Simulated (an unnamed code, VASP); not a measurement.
# Cross-check of Ti2AlC between VASP and the unnamed code, part 2 of 2

Wanted: the spread between two codes on one cell, functional and k mesh. The cell is taken from a series of runs on this material, whose earlier steps may have relaxed, scaled, displaced or heated it; both programs get it as it stands.

VASP 6.6.1 and the unnamed code.

So far: Starting point; the unnamed code: relaxation of cell and atoms, r2SCAN.

### 3. VASP: relaxation of cell and atoms, r2SCAN

Level of this step: r2SCAN; plane waves and PAW (Ti_sv, Al, C) (VASP).

The same cell, functional, mesh and smearing now go to VASP, with its own data sets.

Lines of VASP's logs that name or quote its potential files are left out.

INCAR reads:

```
SYSTEM = Ti2AlC
PREC = Accurate
ENCUT = 660
EDIFF = 1E-07
NELM = 120
ISMEAR = 1
SIGMA = 0.25
LREAL = .FALSE.
ALGO = Normal
METAGGA = R2SCAN
LASPH = .TRUE.
NBANDS = 39
LORBIT = 11
LWAVE = .FALSE.
LCHARG = .FALSE.
ISIF = 3
IBRION = 2
NSW = 80
EDIFFG = -0.005
GGA_COMPAT = .FALSE.
NELMIN = 4
LMIXTAU = .TRUE.
KPAR = 2
```

POSCAR reads:

```
Ti2AlC
1.0
    3.0574480000      0.0000000000      0.0000000000
   -1.5287240000      2.6478280000      0.0000000000
    0.0000000000      0.0000000000     13.6859800000
Ti Al C
4 2 2
Direct
    0.3333335222      0.6666666667      0.0840131288
    0.6666668556      0.3333333333      0.5840131288
    0.6666668556      0.3333333333      0.9159868712
    0.3333335222      0.6666666667      0.4159868712
    0.3333335222      0.6666666667      0.7500000000
    0.6666668556      0.3333333333      0.2500000000
    0.0000001889      0.0000000000      0.0000000000
    0.0000001889      0.0000000000      0.5000000000
```

KPOINTS reads:

```
Automatic mesh
0
Gamma
15 15 4
0 0 0
```

The projector-augmented-wave data sets are Ti_sv, Al and C (PBE family, release 64).

Run with:

```console
$ mpirun -np 2 vasp_std
```

Numbers of over 12 decimals in the logs are rounded to 6 here.

The log of the run:

```text
[banner, memory and clock lines left out]
running    2 mpi-ranks, on    1 nodes
 distrk:  each k-point on    1 cores,    2 groups
 distr:  one band on    1 cores,    1 groups

 POSCAR found type information on POSCAR TiAlC
 POSCAR found :  3 types and       8 ions
|                                                                             |
|               ----> ADVICE to this user running VASP <----                  |
|                                                                             |
|     You enforced a specific xc type in the INCAR file but a different       |
|     [... a line on the potential file left out ...]
|     I HOPE YOU KNOW WHAT YOU ARE DOING!                                     |
|                                                                             |

 LDA part: xc-table for (None), standard interpolation
 POSCAR, INCAR and KPOINTS ok, starting setup
 FFT: planning ... GRIDC
 FFT: planning ... GRID_SOFT
 FFT: planning ... GRID
 WAVECAR not read
 entering main loop
       N       E                     dE             d eps       ncg     rms          rms(c)
DAV:   1     0.846377516746E+03    0.84638E+03   -0.35796E+04  6318   0.221E+03
DAV:   2     0.172256534617E+02   -0.82915E+03   -0.80905E+03  6325   0.634E+02
DAV:   3    -0.106075262925E+03   -0.12330E+03   -0.11915E+03  9930   0.198E+02
DAV:   4    -0.119947181088E+03   -0.13872E+02   -0.13802E+02  9396   0.634E+01
DAV:   5    -0.120852294691E+03   -0.90511E+00   -0.90450E+00  9904   0.145E+01    0.326E+01
DAV:   6    -0.999836469811E+02    0.20869E+02   -0.11058E+02  8105   0.779E+01    0.880E+00
DAV:   7    -0.929544231331E+02    0.70292E+01   -0.10504E+01  8809   0.178E+01    0.510E+00
DAV:   8    -0.963782798566E+02   -0.34239E+01   -0.99606E-01  8763   0.795E+00    0.279E+00
DAV:   9    -0.924692696399E+02    0.39090E+01   -0.12384E+00  6773   0.926E+00    0.107E+00
DAV:  10    -0.918655582611E+02    0.60371E+00   -0.50155E-01  7506   0.543E+00    0.933E-01
DAV:  11    -0.915696191143E+02    0.29594E+00   -0.33164E-01  7081   0.439E+00    0.324E-01
DAV:  12    -0.914877852565E+02    0.81834E-01   -0.65227E-02  7199   0.215E+00    0.382E-01
DAV:  13    -0.914888670843E+02   -0.10818E-02   -0.27595E-03  8769   0.328E-01    0.405E-01
DAV:  14    -0.914966017546E+02   -0.77347E-02   -0.72709E-03  8547   0.485E-01    0.486E-01
[...]
DAV:  28    -0.915273256211E+02   -0.62316E-06   -0.19068E-05  8811   0.227E-02    0.701E-03
DAV:  29    -0.915273257700E+02   -0.14882E-06   -0.34284E-06  9185   0.936E-03    0.385E-03
DAV:  30    -0.915273268816E+02   -0.11116E-05   -0.20610E-07  5373   0.344E-03    0.253E-03
DAV:  31    -0.915273267028E+02    0.17877E-06   -0.44523E-07  6124   0.476E-03    0.597E-04
DAV:  32    -0.915273273888E+02   -0.68602E-06   -0.60626E-08  4552   0.260E-03    0.553E-04
DAV:  33    -0.915273271431E+02    0.24571E-06   -0.25373E-08  4510   0.129E-03    0.254E-04
DAV:  34    -0.915273273041E+02   -0.16100E-06   -0.12004E-08  4454   0.967E-04    0.145E-04
DAV:  35    -0.915273272576E+02    0.46531E-07   -0.39231E-09  4419   0.485E-04
   1 F= -.91527327E+02 E0= -.91530274E+02  d E =-.915273E+02
 curvature:   0.00 expect dE= 0.000E+00 dE for cont linesearch  0.000E+00
 trial: gam= 0.00000 g(F)=  0.380E-03 g(S)=  0.188E-03 ort = 0.000E+00 (trialstep = 0.100E+01)
 search vector abs. value=  0.569E-03
 bond charge predicted
       N       E                     dE             d eps       ncg     rms          rms(c)
DAV:   1    -0.915266232486E+02    0.70406E-03   -0.11028E-01  7853   0.516E+00    0.236E-01
DAV:   2    -0.915278034356E+02   -0.11802E-02   -0.26450E-02  6725   0.115E+00    0.123E-01
DAV:   3    -0.915276979927E+02    0.10544E-03   -0.18079E-03  8683   0.394E-01    0.535E-02
DAV:   4    -0.915276502553E+02    0.47737E-04   -0.31555E-04  9107   0.112E-01    0.186E-02
DAV:   5    -0.915276778730E+02   -0.27618E-04   -0.52955E-05  9312   0.793E-02    0.124E-02
DAV:   6    -0.915276760969E+02    0.17762E-05   -0.24587E-05  9356   0.461E-02    0.918E-03
DAV:   7    -0.915276750235E+02    0.10734E-05   -0.64165E-06  9137   0.279E-02    0.321E-03
DAV:   8    -0.915276783495E+02   -0.33260E-05   -0.55065E-06  8318   0.173E-02    0.128E-03
DAV:   9    -0.915276786645E+02   -0.31506E-06   -0.94585E-07  7511   0.694E-03    0.112E-03
DAV:  10    -0.915276783714E+02    0.29310E-06   -0.11348E-07  4542   0.317E-03    0.650E-04
DAV:  11    -0.915276786958E+02   -0.32435E-06   -0.17504E-07  4652   0.551E-03    0.400E-04
DAV:  12    -0.915276786982E+02   -0.24220E-08   -0.35887E-08  4181   0.190E-03
   2 F= -.91527679E+02 E0= -.91530608E+02  d E =-.351441E-03
 trial-energy change:   -0.000351  1 .order   -0.000352   -0.000569   -0.000136
 step:   1.3136(harm=  1.3136)  dis= 0.00281  next Energy=   -91.527701 (dE=-0.373E-03)
 bond charge predicted
       N       E                     dE             d eps       ncg     rms          rms(c)
DAV:   1    -0.915275973669E+02    0.81329E-04   -0.10840E-02  7861   0.162E+00    0.742E-02
DAV:   2    -0.915277147531E+02   -0.11739E-03   -0.26026E-03  6753   0.362E-01    0.389E-02
DAV:   3    -0.915277042988E+02    0.10454E-04   -0.17757E-04  8684   0.124E-01    0.168E-02
DAV:   4    -0.915276981852E+02    0.61136E-05   -0.31187E-05  9107   0.353E-02    0.580E-03
DAV:   5    -0.915277017310E+02   -0.35458E-05   -0.50847E-06  9257   0.248E-02    0.383E-03
DAV:   6    -0.915277003418E+02    0.13892E-05   -0.24797E-06  9463   0.145E-02    0.288E-03
DAV:   7    -0.915276996752E+02    0.66664E-06   -0.58954E-07  7294   0.849E-03    0.974E-04
DAV:   8    -0.915277000459E+02   -0.37073E-06   -0.54013E-07  6544   0.558E-03    0.495E-04
DAV:   9    -0.915277001982E+02   -0.15232E-06   -0.89289E-08  4183   0.263E-03    0.242E-04
DAV:  10    -0.915277001465E+02    0.51694E-07   -0.30925E-08  3915   0.162E-03
   3 F= -.91527700E+02 E0= -.91530624E+02  d E =-.372889E-03
 curvature:  -0.66 expect dE=-0.190E-05 dE for cont linesearch -0.159E-08
 trial: gam= 0.00303 g(F)=  0.263E-06 g(S)=  0.263E-05 ort = 0.117E-05 (trialstep = 0.106E+01)
 search vector abs. value=  0.291E-05
 reached required accuracy - stopping structural energy minimisation
```

Hardware: 2 MPI ranks of AMD EPYC 9R45 (Zen 5), shared host.

OUTCAR, selected parts (step 3):

```text
ion  position               nearest neighbor table
   1  0.333  0.667  0.084-   7 2.11   7 2.11   7 2.11   6 2.88   6 2.88   6 2.88   3 2.90   3 2.90
                             3 2.90
   2  0.667  0.333  0.584-   8 2.11   8 2.11   8 2.11   5 2.88   5 2.88   5 2.88   4 2.90   4 2.90
                             4 2.90
   3  0.667  0.333  0.916-   7 2.11   7 2.11   7 2.11   5 2.88   5 2.88   5 2.88   1 2.90   1 2.90
                             1 2.90
   4  0.333  0.667  0.416-   8 2.11   8 2.11   8 2.11   6 2.88   6 2.88   6 2.88   2 2.90   2 2.90
                             2 2.90
   5  0.333  0.667  0.750-   2 2.88   3 2.88   2 2.88   3 2.88   2 2.88   3 2.88
   6  0.667  0.333  0.250-   1 2.88   4 2.88   1 2.88   4 2.88   1 2.88   4 2.88
   7  0.000  0.000  0.000-   1 2.11   3 2.11   3 2.11   1 2.11   3 2.11   1 2.11
   8  0.000  0.000  0.500-   4 2.11   2 2.11   2 2.11   4 2.11   2 2.11   4 2.11

  LATTYP: Found a hexagonal cell.
 ALAT       =     3.0574480000
 C/A-ratio  =     4.4762756390

 Subroutine GETGRP returns: Found 24 space group operations
 (whereof 12 operations were pure point group operations)

The static configuration has the point symmetry D_3d.
 The point group associated with its full space group is D_6h.

 Found     81 irreducible k-points:

   k-points           NKPTS =     81   k-points in BZ     NKDIM =     81   number of bands    NBANDS=     39

   dimension x,y,z NGX =    28 NGY =   28 NGZ =  120
   dimension x,y,z NGXF=    56 NGYF=   56 NGZF=  240

   ENCUT  =  660.0 eV  48.51 Ry    6.96 a.u.   6.40  6.40 28.67*2*pi/ulx,y,z

   NELECT =      62.0000    total number of electrons

 k-points in reciprocal lattice and weights: Automatic mesh
   0.00000000  0.00000000  0.00000000       0.001
   0.06666667  0.00000000  0.00000000       0.007
   0.13333333 -0.00000000  0.00000000       0.007
   0.20000000  0.00000000  0.00000000       0.007
   0.26666667 -0.00000000  0.00000000       0.007
   0.33333333  0.00000000  0.00000000       0.007
   0.40000000 -0.00000000  0.00000000       0.007
   0.46666667  0.00000000  0.00000000       0.007
   0.06666667  0.06666667  0.00000000       0.007
[...]
0.33333333  0.26666667  0.50000000       0.013
   0.33333333  0.33333333  0.50000000       0.002

 average (electrostatic) potential at core
       1 -77.0213       2 -77.0213       3 -77.0213       4 -77.0213       5 -74.4923
       6 -74.4923       7 -47.5818       8 -47.5818

 E-fermi :   8.1193

 k-point     1 :       0.0000    0.0000    0.0000
  band No.  band energies     occupation
    ...
     24       5.6067      2.00000
     25       5.6067      2.00000
     26       5.6102      2.00000
     27       5.6102      2.00000
     28       6.5955      2.00000
     29       8.5423     -0.03778
     30       8.9177     -0.00006
     31       9.1644     -0.00000
     32       9.1644     -0.00000
     33       9.1843     -0.00000
    ...

 k-point     2 :       0.0667    0.0000    0.0000
  band No.  band energies     occupation
    ...
     24       5.4824      2.00000
     25       5.6185      2.00000
     26       5.6219      2.00000
     27       5.9176      2.00000
     28       6.5974      2.00000
     29       8.5402     -0.03852
     30       8.9388     -0.00004
     31       9.0233     -0.00000
     32       9.0515     -0.00000
     33       9.2248     -0.00000
    ...

 k-point     3 :       0.1333   -0.0000    0.0000
  band No.  band energies     occupation
    ...
     24       5.1622      2.00000
     25       5.6437      2.00000
     26       5.6471      2.00000
     27       6.1656      2.00000
     28       6.6372      2.00000
     29       8.4864     -0.05807
     30       8.6396     -0.01219
     31       8.6615     -0.00893
     32       9.0514     -0.00000
     33       9.3796     -0.00000
    ...

  Total       -0.0127356     -0.0127356      0.0105975      0.0000000      0.0000000      0.0000000
  in kB       -0.1839051     -0.1839051      0.1530306      0.0000000      0.0000000      0.0000000
  external PRESSURE =      -0.0715932 kB  Pullay stress =       0.0000000 kB

  energy-cutoff  :      660.00
  volume of cell :      110.95
      direct lattice vectors                 reciprocal lattice vectors
     3.057465858  0.000000000  0.000000000     0.327068247  0.188832915 -0.000000000
    -1.528732929  2.647843466  0.000000000     0.000000000  0.377665830 -0.000000000
     0.000000000  0.000000000 13.705136323     0.000000000 -0.000000000  0.072965345

 POSITION                                       TOTAL-FORCE (eV/Angst)
 -----------------------------------------------------------------------------------
      0.00000      1.76523      1.14860        -0.000000      0.000000      0.001168
      1.52873      0.88261      8.00116         0.000000     -0.000000      0.001168
      1.52873      0.88261     12.55654         0.000000     -0.000000     -0.001168
      0.00000      1.76523      5.70397        -0.000000      0.000000     -0.001168
      0.00000      1.76523     10.27885        -0.000000      0.000000     -0.000000
      1.52873      0.88261      3.42628        -0.000000     -0.000000     -0.000000
      0.00000      0.00000      0.00000        -0.000000      0.000000     -0.000000
      0.00000      0.00000      6.85257        -0.000000      0.000000     -0.000000
 -----------------------------------------------------------------------------------
    total drift:                               -0.002342     -0.000029     -0.000000

  FREE ENERGIE OF THE ION-ELECTRON SYSTEM (eV)
  ---------------------------------------------------
  free  energy   TOTEN  =       -91.5277001465 eV

  energy  without entropy=      -91.5364713628  energy(sigma->0) =      -91.53062389

 reached required accuracy - stopping structural energy minimisation

 total charge
# of ion       s       p       d       tot
------------------------------------------
    1        2.199   6.216   1.903  10.318
    2        2.199   6.216   1.903  10.318
    3        2.199   6.216   1.903  10.318
    4        2.199   6.216   1.903  10.318
    5        0.430   0.376   0.000   0.806
    6        0.430   0.376   0.000   0.806
    7        0.910   1.563   0.000   2.472
    8        0.910   1.563   0.000   2.472
--------------------------------------------------
tot         11.475  28.741   7.612  47.828

[... 3 further parts left out ...]
```

CONTCAR:

```
Ti2AlC
   1.00000000000000
     3.0574658581397283    0.0000000000000000    0.0000000000000000
    -1.5287329290698641    2.6478434656089993    0.0000000000000000
     0.0000000000000000    0.0000000000000000   13.7051363228182730
  Ti              Al              C
     4     2     2
Direct
     0.3333335222000002    0.6666666667000030    0.0838076431861548
     0.6666668555999991    0.3333333332999970    0.5838076431861547
     0.6666668555999991    0.3333333332999970    0.9161923568138453
     0.3333335222000002    0.6666666667000030    0.4161923568138452
     0.3333335222000002    0.6666666667000030    0.7500000000000000
     0.6666668555999991    0.3333333332999970    0.2500000000000000
     0.0000001889000032    0.0000000000000000    0.0000000000000000
     0.0000001889000032    0.0000000000000000    0.5000000000000000
```

### 4. Differences

Known differences besides the potentials themselves: VASP keeps PBE cores, the unnamed code makes them for the functional; the cutoff is 500 eV in the unnamed code and 660 eV in VASP; the unnamed code adds a Pulay correction to the stress that steers its cell, VASP none; in our runs with r2SCAN, forces from VASP's data set Ti_sv part from the unnamed code's all-electron ones, so neither program is the reference here. Total energies have different zeros and are not compared.

Both answers:

| quantity | unnamed code | VASP | difference |
| --- | --- | --- | --- |
| volume (Å³) | 110.83 | 110.95 | -0.11 % |
| edge a after relaxation, in the typed setting (Å) | 3.055 | 3.058 | -0.08 % |
| edge c after relaxation, in the typed setting (Å) | 13.711 | 13.705 | +0.05 % |

### 5. Results

```json
{
 "difference in volume (relaxation of cell and atoms, r2SCAN)": "-0.11 %"
}
```

In words: The difference in volume is -0.11 % (relaxation of cell and atoms, r2SCAN), within the 1.2 % picked in this series as the mark of a large difference, as far as the stopping tolerances let one tell. Such differences can come from data sets, numerical settings and the points named under the comparisons, not from the functional's error against experiment.

[Lines on the potential files, build, host, timing and source positions are cut from VASP's logs without a mark.]

[Logs are printed without paths, hosts, clocks, repeated set-up lines and the standing remarks that a program may print on its own settings, such as how far it seeks lower states.]

[Hosts, paths, dates, database ids (printed as entryN), source tags and the programs' standing remarks are cut or masked in the printed files.]

[VASP runs that did not converge can be left out without a line of their own.]
